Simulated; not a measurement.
# YGa2: equation of state

An exercise on one series of results from a longer session: the logs are not shown, and one member is left open.

Method: DFT LDA, scalar-relativistic.

## The system as given

Symmetry: P6/mmm, No. 191, hexagonal system. Conventional cell: a = 4.211 Å, b = 4.211 Å, c = 4.112 Å, α = 90.00°, β = 90.00°, γ = 120.00°. Around Y (site symmetry 6/mmm) lie 12 Ga at 3.18 Å. Ga (site symmetry -6m2) has 3 Ga at 2.43 Å in its first shell of neighbours.

As a file:

```
Y Ga
1.0
     4.21100    0.00000    0.00000
    -2.10550    3.64683    0.00000
     0.00000    0.00000    4.11200
Y Ga
1 2
Direct
  0.00000 0.00000 0.00000
  0.33333 0.66667 0.50000
  0.66667 0.33333 0.50000
```

Atoms are numbered in the order of the input: Y1, Ga2, Ga3.

Set-up of the first run:

The input, input.yaml:

```yaml
crystal:
  lattice:
    - [4.154086347, 0.0, 0.0]
    - [-2.0770431735, 3.5975443061, 0.0]
    - [0.0, 0.0, 4.0564256199]
  atoms:
    - { symbol: "Y", position: [0.0, 0.0, 0.0] }
    - { symbol: Ga, position: [0.3333333333, 0.6666666667, 0.5] }
    - { symbol: Ga, position: [0.6666666667, 0.3333333333, 0.5] }
kpoints:
  mp_grid: { grid: [11, 11, 10] }
  band_path:
    path:
      - [0.0, 0.0, 0.0]
      - [0.5, 0.0, 0.0]
      - [0.3333333333, 0.3333333333, 0.0]
      - [0.0, 0.0, 0.0]
      - [0.0, 0.0, 0.5]
      - [0.5, 0.0, 0.5]
      - [0.3333333333, 0.3333333333, 0.5]
      - [0.0, 0.0, 0.5]
      - [0.5, 0.0, 0.5]
    npoints: 5
scf:
  occupations: { method: fermi_dirac, width: 0.03 }
hamiltonian:
  xc: lda
  pseudopotentials: { kind: all_electron, lapw: { basis_error: 0.001 } }
output:
  forces: true
  stress: true
  eigenvalues: true
```

Started as:

```sh
dft run input.yaml --threads 1 --pin off --max-ram 4096MiB --backend cpu --events-out ev --progress --plain --runs-dir out
```

Among the steps run: Volume × 0.96, LAPW; Volume × 0.96, PAW; Volume × 0.96, crystal datasets; Volume × 0.99, LAPW; Volume × 0.99, PAW; Volume × 0.99, crystal datasets; Volume × 1.02, LAPW; Volume × 1.02, PAW; Volume × 1.02, crystal datasets; Volume × 1.06, LAPW; Volume × 1.06, PAW; Volume × 1.06, crystal datasets.

One of the session's tables, all rows but one given; the rest of the session is left out.

It belongs to the step «The equation of state». 

```
          method  volume (Å³/atom)  pressure (GPa)
            LAPW            20.207           -2.76
            LAPW            20.839           -5.06
            LAPW            21.470           -6.99
            LAPW            22.312           -9.08
             PAW            20.207           -2.77
             PAW            20.839           -5.07
             PAW            21.470               ?
             PAW            22.312           -9.09
crystal datasets            20.207           -2.76
crystal datasets            20.839           -5.06
crystal datasets            21.470           -6.99
crystal datasets            22.312           -9.07
```

Q: Estimate the row for PAW, 21.470 from the others.

As computed: pressure (GPa): -7.00. In the column «pressure (GPa)» it lies between crystal datasets, 22.312 (-9.07) and LAPW, 21.470 (-6.99).

Limits of these values: Warnings in the runs' records: gradients without spin orbit, crystal datasets made.

Time and hardware: 12 timed runs behind this (inputs of 3 atoms) needed 10 s to 1.9 min of wall time each (median 25 s), on one thread of Arm Neoverse V1. The hosts were shared, and the program was a development build.
